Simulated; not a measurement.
## TiAg under changes of volume

One of the cells (17.144 Å³/atom); the others are scaled copies at fixed shape and fractional positions:

```
CELL_PARAMETERS angstrom
2.90381 0.00000 0.00000
0.00000 2.90381 0.00000
0.00000 0.00000 8.13270
ATOMIC_POSITIONS crystal
Ag 0.50000 0.00000 0.62675
Ag 0.00000 0.50000 0.37325
Ti 0.50000 0.00000 0.11651
Ti 0.00000 0.50000 0.88349
```

The cell comes from a database or a generator and needn't be the stable form of this composition.

```yaml
Program: an electronic-structure code
Functional: PBEsol
Potentials_or_basis: built-in PAW
Cutoff: "420 eV (not typed: the program's choice for these potentials)"
k_mesh: 9 × 9 × 4
Occupations: fermi-dirac, width 0.05 eV
Spin: no spin polarisation
```

```csv
volume (Å³/atom),energy over the lowest point (meV/atom),pressure (GPa),largest force (eV/Å)
16.115,5.29,3.9,0.038
16.458,0.00,1.1,0.038
16.801,?,?,?
17.144,6.10,-3.7,0.130
17.487,16.29,-5.7,0.176
17.830,30.54,-7.5,0.221
18.173,48.40,-9.1,0.264
```

**Question.** What does the run at 16.801 Å³/atom give?

**Answer.** Energy over the lowest point 0.48 meV/atom; pressure -1.5 GPa; largest force 0.083 eV/Å.

Worked out: A Birch-Murnaghan fit of order 3 (a polynomial in V^(-2/3)) to the other rows has its minimum at 16.60 Å³/atom with B0 = V·E''(V) = 124 GPa and B' = 4.7 at fixed shape and positions, which overstates the stiffness. It gives 0.48 meV/atom at 16.801 Å³/atom, against the run's 0.48, and -dE/dV = -1.5 GPa, against -1.5.

Energies are extrapolated to zero smearing.

Caveats: the PAW data sets come from PBE, with cores solved anew for the run's functional, which leaves a small shift of forces and pressure.

Cost: 7 timed runs behind this (PBEsol single point; inputs of 4 atoms) took 6.2 to 8.3 s of wall time each (median 7.8 s), on one thread of Intel Xeon at 2.3 GHz. Launch command: `dft run input.yaml --threads 1 --pin off --max-ram 3584MiB --backend cpu --events-out ev --progress --plain --runs-dir out`. The hosts were shared, so the times are rough. The program was a development build.
